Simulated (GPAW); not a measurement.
The system is SiO2.

```
Si O
1.0
     4.23317    0.00000    0.00000
     0.00000    4.23317    0.00000
     0.00000    0.00000    2.69349
Si O
2 4
Cartesian
  0.0000 0.0000 0.0000
  2.1166 2.1166 1.3467
  3.4155 0.8177 1.3467
  1.2989 1.2989 0.0000
  0.8177 3.4155 1.3467
  2.9343 2.9343 0.0000
```

The cell comes from a database or a generator and needn't be the stable form of this composition.

Base run:

- Program: GPAW 26.7.0
- Functional: r2SCAN
- Potentials or basis: GPAW PAW data sets (gpaw-data 1.2.1)
- Cutoff: 800 eV
- Basis: pw
- k mesh: 5 × 5 × 8
- Occupations: fermi-dirac, width 0.05 eV
- Spin: no spin polarisation

Its results: band gap on the k mesh 6.08 eV, direct; pressure -6.4 GPa; largest force 0.040 eV/Å.

Question: The run is repeated on the same cell with these changes: functional from r2SCAN to LDA; potentials or basis from GPAW PAW data sets (gpaw-data 1.2.1) to the program's PAW data sets (release 1.2.1) made for this functional. What comes out?

Answer: Band gap on the k mesh 5.04 eV, direct; pressure -10.0 GPa; largest force 0.037 eV/Å.

Caveats: the PAW data sets were made with another functional, which shifts forces and pressure a little (some runs).

Wall-clock times with 6 atoms in the input: LDA band structure, 1.9 min on one thread of Intel Xeon Platinum 8488C (Sapphire Rapids); r2SCAN band structure, 4 min on one thread of Arm Neoverse V2. This isn't a like-for-like benchmark. The hosts were shared, so the times are rough.
